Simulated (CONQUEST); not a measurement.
MnIr:

```
CELL_PARAMETERS angstrom
2.72590 0.00000 0.00000
0.00000 2.72590 0.00000
0.00000 0.00000 3.64300
ATOMIC_POSITIONS crystal
Ir 0.00000 0.00000 0.00000
Mn 0.50000 0.50000 0.50000
```

| Item | Value |
| --- | --- |
| Program | CONQUEST 1.3 |
| Task | single point |
| Functional | PBE |
| Potentials or basis | PseudoDojo NC PBE, DZP, grid cutoff 150 Ha |
| k mesh | 8 × 8 × 6 |
| Occupations | fermi-dirac, width 0.05 eV |
| Spin | collinear spin, ferromagnetic start |
| Starting moments | [0.6, 4.0] μB |

On this cell: pressure 4.9 GPa; largest force under 0.003 eV/Å; net moment 2.74 μB per cell; site moments Ir -0.28; Mn +3.02 μB; band gap on the k mesh none (metal or under the smearing width).

The same run follows on a disturbed copy (atoms moved at random, drawn with an rms of 0.05 Å):

```
CELL_PARAMETERS angstrom
2.72590 0.00000 0.00000
0.00000 2.72590 0.00000
0.00000 0.00000 3.64300
ATOMIC_POSITIONS crystal
Ir 0.01354 0.98584 0.00138
Mn 0.51040 0.50035 0.49761
```

Task: What does the disturbed cell give?

Result: The energy (extrapolated to zero smearing) moves by +2.6 meV/atom; pressure 5.1 GPa; largest force 0.266 eV/Å; net moment 2.74 μB per cell; site moments Ir -0.28; Mn +3.01 μB; band gap on the k mesh none (metal or under the smearing width).

Forces on the atoms (eV/Å):
```
Ir  -0.047  0.222 -0.135
Mn   0.049 -0.221  0.141
```

Stress tensor (GPa, compression positive):
```
 7.76  0.02  0.02
 0.02  7.70 -0.10
 0.02 -0.10 -0.02
```

Caveats: moments can come out somewhat high in this basis; the basis of atomic orbitals isn't converged, which shifts pressures, moduli and gaps.

Of two timed runs behind this (PBE single point), the shorter needed 2.9 min of wall time and the longer 3 min, on one thread of Intel Xeon Platinum 8559C (Emerald Rapids). Launch command: `Conquest`. The hosts were shared, so the times are rough.
